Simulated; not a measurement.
# Charge transition levels of the Li interstitial in ZnO, term by term

Theory: DFT PBE, scalar-relativistic, plane waves, PAW. Run with 420 eV cutoff, 3×3×3 k-mesh, Gaussian smearing of 0.01 eV, collinear spin in charge 0 alone.

Host crystal, relaxed:

```
Zn O
1.0
     3.27939    0.00000    0.00000
    -1.63970    2.84004    0.00000
     0.00000    0.00000    5.29323
Zn O
2 2
Direct
  0.66667 0.33333 0.50060
  0.33333 0.66667 0.00060
  0.66667 0.33333 0.87971
  0.33333 0.66667 0.37971
```

The Li interstitial was set at (0.000, 0.000, 0.208) of the host cell, in a supercell of 16 sites (197 Å³), relaxed at fixed cell in each charge q. The host's Kohn–Sham gap is 0.74 eV and its static dielectric constant 10.9 (mean). For each charge: the supercell's free energy over the neutral one with q electrons exchanged at the valence band top, F(q) − F(0) + qE_v; the image-charge term; and the term that aligns the potential far from the defect with the host's.

```json
{"q": "+1", "F(q) − F(0) + qE_v (eV)": "-2.665", "image charge (eV)": "0.321", "alignment (eV)": "0.184"}
{"q": "0", "F(q) − F(0) + qE_v (eV)": "0.000", "image charge (eV)": "0.000", "alignment (eV)": "0.000"}
```

Add the terms and find the levels between neighbouring charges, ε(q/q′) = [A(q′) − A(q)]/(q − q′), with and without the two corrections.

A(q): -2.160 eV for +1, 0.000 eV for 0.
```tsv
level	corrected (eV over E_v)	uncorrected (eV)
(+1/0)	2.16	2.66
```

As a check, a point charge in a simple cubic cell of this volume has q²αe²/(2εL) = 0.322 q² eV (e² = 14.40 eV Å, α = 2.837, L = 5.82 Å); the shape of the real cell and the anisotropy of ε can change it somewhat. The term grows as q², so it pushes donor levels down and acceptor levels up. The program doubts the alignment for q = +1, so levels beside it are uncertain by about that term.

Which of these charges is lowest with the Fermi level at the valence band top, at mid-gap and at the conduction band bottom?

The line A(q) + qE_F that lies lowest gives the charge: +1 at E_F = 0.00 eV, +1 at E_F = 0.37 eV, +1 at E_F = 0.74 eV. (+1/0) falls outside this Kohn–Sham gap, so the change of charge isn't reached within it; the real gap is usually wider and may hold a localised level, while a level that comes from a carrier in the host's bands only marks the band edge and moves with it. In charge 0 the cell has partly filled levels, from a carrier spread over the host's bands, a defect level that the small cell broadens into a band, or a degenerate defect level that the symmetric start can't split, so the levels beside it are doubtful. In charge 0 the extra carrier may sit in the host's bands, sampled away from their edge; a term of -1.42 eV would put the level beside it at that edge (it also undoes corrections that don't apply to a spread carrier) and isn't included above. Charges beyond those computed could lie lower near the band edges.

The neutral defect forms at 0.30 eV with atoms taken from and returned to the elements. What are the formation energies at those three Fermi levels, and what share of sites would hold the defect at 1200 K with E_F at mid-gap, if the host still stood at that temperature?

E_f = E_f(0) + A(q) + qE_F = -1.86, -1.49, -1.12 eV. With E_f this low the dilute formula fails: the defect would form in large numbers and pin the Fermi level, or these chemical potentials lie outside the host's range of stability. This is the Li-rich limit; a poorer supply of Li, or a competing compound of it, raises E_f. The small cell and the narrow Kohn–Sham gap leave errors of tenths of an eV or more.

Run times: 6 of the runs behind this took 3.3 to 74 s of wall time each (median 21 s), on 1 to 4 threads of Arm Neoverse V1 (where recorded). Of these: PBE single point (16 atoms), 4.2 s on 4 threads; PBE relaxation (2 runs, 17 atoms), 31 to 74 s each on 4 threads. Launch command of the longest: `dft run input.yaml --threads 4 --pin off --max-ram 8192MiB --backend cpu --events-out ev --progress --plain --runs-dir out`. This isn't a like-for-like benchmark. Some machines were shared, so the times are rough. The program was a development build.
